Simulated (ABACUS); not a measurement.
## PbO (Litharge) under changes of volume

One of the cells (19.940 Å³/atom); the others are scaled copies at fixed shape and fractional positions:

```xyz
4
Lattice="3.9900 0.0000 0.0000 0.0000 3.9900 0.0000 0.0000 0.0000 5.0100" Properties=species:S:1:pos:R:3 pbc="T T T"
Pb    1.9950    0.0000    3.8076
Pb    0.0000    1.9950    1.2024
O     1.9950    1.9950    0.0000
O     0.0000    0.0000    0.0000
```

| Item | Value |
| --- | --- |
| Program | ABACUS 3.10.1 |
| Functional | PBEsol |
| Potentials or basis | PseudoDojo NC SR 0.4.1 PBEsol standard |
| Cutoff | 1143 eV |
| Density cutoff | 4572 eV |
| Basis | plane waves |
| k mesh | 7 × 7 × 6 |
| Occupations | fermi-dirac, width 0.05 eV |
| Spin | no spin polarisation |

```tsv
volume (Å³/atom)	energy over the lowest point (meV/atom)	pressure (GPa)	gap on the mesh (eV)	largest force (eV/Å)
18.744	18.16	5.5	1.25	0.621
19.142	7.16	3.3	1.29	0.307
19.541	1.29	1.4	1.32	0.018
19.940	0.00	-0.4	1.35	0.248
20.339	2.80	-1.9	1.38	0.492
20.738	?	?	?	?
21.136	19.01	-4.5	1.43	0.931
```

Task: What does the run at 20.738 Å³/atom give?

Result: Energy over the lowest point 9.27 meV/atom; pressure -3.3 GPa; gap on the mesh 1.41 eV; largest force 0.719 eV/Å.

Worked out: A Birch-Murnaghan fit of order 3 (a polynomial in V^(-2/3)) to the other rows has its minimum at 19.86 Å³/atom with B0 = V·E''(V) = 84 GPa and B' = 4.6 at fixed shape and positions, which overstates the stiffness. It gives 9.28 meV/atom at 20.738 Å³/atom, against the run's 9.27, and -dE/dV = -3.3 GPa, against -3.3. A straight line through the other rows of the gap, of slope 1.49 eV per unit of ln V, gives 1.41 eV, against the run's 1.41.

Energies are extrapolated to zero smearing.

Caveats: spin-orbit coupling is left out, which as a rule narrows the gap of such compounds by several tenths of an eV; an odd mesh through Γ misses points on the zone boundary, where band edges often lie.

Run times: 7 timed runs behind this (PBEsol equation of state; inputs of 4 atoms) took 11 s of wall time each, on 4 MPI ranks of AMD EPYC 9R45 (Zen 5). Launch command: `OMP_NUM_THREADS=1 mpirun -np 4 abacus > log`. The hosts were shared with other jobs.
